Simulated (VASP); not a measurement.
# Deformation potentials: compounds in the zincblende structure

LDA, deformation potentials by finite strains, VASP 6.6.1. Variation: hydrostatic, xx deformation; Step (strain; for the hydrostatic kind the relative change of volume): 0.01; Strains: hydrostatic, xx. Cutoff, mesh and other numerical settings are chosen for each system.

| System |
|---|
| AlN |
| SiC |
| GaAs |
| BeTe |
| CdTe |

Order these by gap deformation potential per relative change of volume, the largest first.

## Answer

| System | Gap deformation potential per relative change of volume (eV) | The same for the direct gap at Gamma per relative change of volume (eV) |
|---|---|---|
| BeTe | 2.46 | 0.90 |
| SiC | 0.87 | -11.84 |
| AlN | -0.42 | -8.99 |
| CdTe | -3.10 | -3.10 |
| GaAs | -7.64 | -7.64 |

Limits: Shifts of single edges take the deepest core levels as the reference, which a strain moves a little too; spin-orbit coupling is left out, which matters most with heavy elements.

## Input for SiC

INCAR.step1:
```
PREC = Accurate
ENCUT = 520
EDIFF = 1E-8
LREAL = False
LASPH = True
LWAVE = False
LCHARG = False
ALGO = Normal
NELM = 100
ISMEAR = 0
SIGMA = 0.01
EFERMI = MIDGAP
GGA = CA
IBRION = 2
ISIF = 3
NSW = 60
EDIFFG = -0.001
```

INCAR.step2, as INCAR.step1 but for:
```
- IBRION = 2
- ISIF = 3
- NSW = 60
- EDIFFG = -0.001
+ ISYM = 0
+ NBANDS = 12
```

INCAR.step3, as INCAR.step2 but for:
```
- ISYM = 0
+ ICORELEVEL = 1
```

INCAR.step5, as INCAR.step3 but for:
```
- ICORELEVEL = 1
- NBANDS = 12
+ IBRION = 2
+ ISIF = 2
+ NSW = 40
+ EDIFFG = -0.001
```

KPOINTS.step1:
```
k-points
0
Gamma
  12 12 12
```

KPOINTS.step2:
```
k-points
0
Gamma
  14 14 14
```

KPOINTS.step3:
```
k-points
0
Gamma
  9 9 9
```

KPOINTS_OPT:
```
Gamma, valence top, conduction bottom
5
Reciprocal
 0.0000000000  0.0000000000  0.0000000000 1
 0.0000000000  0.0000000000  0.0000000000 1
 0.5000000000  0.5000000000  0.0000000000 1
 0.0000000000  0.5000000000  0.5000000000 1
 0.5000000000  0.0000000000  0.5000000000 1
```

POSCAR.step1:
```
SiC
1.0
    0.0000000000      2.1790000000      2.1790000000
    2.1790000000      0.0000000000      2.1790000000
    2.1790000000      2.1790000000      0.0000000000
Si C
1 1
Direct
    0.0000000000      0.0000000000      0.0000000000
    0.7500000000      0.7500000000      0.7500000000
```

POSCAR.step2:
```
Si C
 1.0000000000000000
    -0.0000000000000000    2.1657821645276636    2.1657821645276636
     2.1657821645276636    0.0000000000000000    2.1657821645276636
     2.1657821645276636    2.1657821645276636    0.0000000000000000
 Si  C
   1   1
Direct
  0.0000000000000000  0.0000000000000000 -0.0000000000000000
  0.7500000000000000  0.7500000000000000  0.7500000000000000
```

POSCAR.step3:
```
Si C
 1.0000000000000000
    -0.0000000000000000    2.1585749094111484    2.1585749094111484
     2.1585749094111484    0.0000000000000000    2.1585749094111484
     2.1585749094111484    2.1585749094111484    0.0000000000000000
 Si  C
   1   1
Direct
  0.0000000000000000  0.0000000000000000 -0.0000000000000000
  0.7500000000000000  0.7500000000000000  0.7499999999999999
```

POSCAR.step4:
```
Si C
 1.0000000000000000
    -0.0000000000000000    2.1730134839127326    2.1730134839127326
     2.1730134839127326    0.0000000000000000    2.1730134839127326
     2.1730134839127326    2.1730134839127326    0.0000000000000000
 Si  C
   1   1
Direct
  0.0000000000000000  0.0000000000000000 -0.0000000000000000
  0.7500000000000000  0.7500000000000000  0.7499999999999999
```

POSCAR.step5:
```
Si C
 1.0000000000000000
     0.0000000000000000    2.1657821645276636    2.1657821645276636
     2.1441243428823871    0.0000000000000000    2.1657821645276636
     2.1441243428823871    2.1657821645276636    0.0000000000000000
 Si  C
   1   1
Direct
  0.0000000000000000  0.0000000000000000  0.0000000000000000
  0.7500000000000000  0.7500000000000000  0.7500000000000000
```

POSCAR.step6:
```
Si C
   1.00000000000000
     0.0000000000000000    2.1657821645276636    2.1657821645276636
     2.1441243428823871    0.0000000000000000    2.1657821645276636
     2.1441243428823871    2.1657821645276636    0.0000000000000000
  Si              C
     1     1
Direct
     0.0000000000000000    0.0000000000000000    0.0000000000000000
     0.7500000000000000    0.7500000000000000    0.7500000000000000
```

POSCAR.step7:
```
Si C
 1.0000000000000000
     0.0000000000000000    2.1657821645276636    2.1657821645276636
     2.1874399861729401    0.0000000000000000    2.1657821645276636
     2.1874399861729401    2.1657821645276636    0.0000000000000000
 Si  C
   1   1
Direct
  0.0000000000000000  0.0000000000000000 -0.0000000000000000
  0.7500000000000000  0.7500000000000000  0.7500000000000000
```

POSCAR.step8:
```
Si C
   1.00000000000000
     0.0000000000000000    2.1657821645276636    2.1657821645276636
     2.1874399861729401    0.0000000000000000    2.1657821645276636
     2.1874399861729401    2.1657821645276636    0.0000000000000000
  Si              C
     1     1
Direct
     0.0000000000000000    0.0000000000000000    0.0000000000000000
     0.7500000000000000    0.7500000000000000    0.7500000000000000
```

Commands (each step's output is kept before the next begins):
```
cat potpaw_LDA.64/Si/POTCAR potpaw_LDA.64/C/POTCAR > POTCAR
cp INCAR.step1 INCAR
cp KPOINTS.step1 KPOINTS
cp POSCAR.step1 POSCAR
mpirun -np 2 vasp_std > vasp.out
cp CONTCAR POSCAR
cp INCAR.step2 INCAR
cp KPOINTS.step2 KPOINTS
cp POSCAR.step2 POSCAR
mpirun -np 2 vasp_std > vasp.out
cp INCAR.step3 INCAR
cp KPOINTS.step3 KPOINTS
cp POSCAR.step3 POSCAR
mpirun -np 2 vasp_std > vasp.out
cp POSCAR.step4 POSCAR
mpirun -np 2 vasp_std > vasp.out
cp INCAR.step5 INCAR
cp POSCAR.step5 POSCAR
mpirun -np 2 vasp_std > vasp.out
cp INCAR.step3 INCAR
cp POSCAR.step6 POSCAR
mpirun -np 2 vasp_std > vasp.out
cp INCAR.step5 INCAR
cp POSCAR.step7 POSCAR
mpirun -np 2 vasp_std > vasp.out
cp INCAR.step3 INCAR
cp POSCAR.step8 POSCAR
mpirun -np 2 vasp_std > vasp.out
```

Time and hardware: 5 timed runs behind this (inputs of 2 atoms) needed 38 s to 3.8 min of wall time each (median 2.5 min), on 2 MPI ranks of Intel Xeon 6975P-C (Granite Rapids) or Intel Xeon Platinum 8375C (Ice Lake). The hosts were shared with other jobs, which can slow a run.
